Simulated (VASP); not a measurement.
Wanted: the native input for a VASP 6.6.1 run.

```
Task                   : Berry-phase polarisation
Functional             : PBE
Potentials or basis    : VASP PAW PBE potentials, release 64 (P, Al)
Cutoff                 : 520 eV
k mesh                 : 8 × 8 × 8
Occupations            : gaussian, width 0.02 eV
Spin                   : no spin polarisation
Further INCAR settings : ALGO = Normal; EDIFF = 1e-07
```

The structure of AlP lies in POSCAR:

```
AlP
1.0
    0.0000000000      2.7255000000      2.7255000000
    2.7255000000      0.0000000000      2.7255000000
    2.7255000000      2.7255000000      0.0000000000
P Al
1 1
Direct
    0.7500000000      0.7500000000      0.7500000000
    0.0000000000      0.0000000000      0.0000000000
```

One way to write it, as run:

INCAR

```
  PREC = Accurate
  ENCUT = 520
  EDIFF = 1E-7
  ISMEAR = 0
  SIGMA = 0.02
  LREAL = F
  LASPH = T
  NELM = 60
  ALGO = Normal
  ISIF = 2
  LWAVE = F
  LCHARG = F
  GGA = PE
  LCALCPOL = T
```

KPOINTS

```
Automatic mesh
0
Gamma
  8 8 8
```

Potentials or basis: VASP PAW PBE potentials, release 64 (P, Al).

The run is started by

```sh
$ cat potpaw_PBE.64/P/POTCAR potpaw_PBE.64/Al/POTCAR > POTCAR
$ mpirun -np 1 vasp_std > vasp.out
```

It took 24 s on 1 thread of Intel(R) Xeon(R) Platinum 8559C (Emerald Rapids) (shared host), peak memory 0.18 GiB.
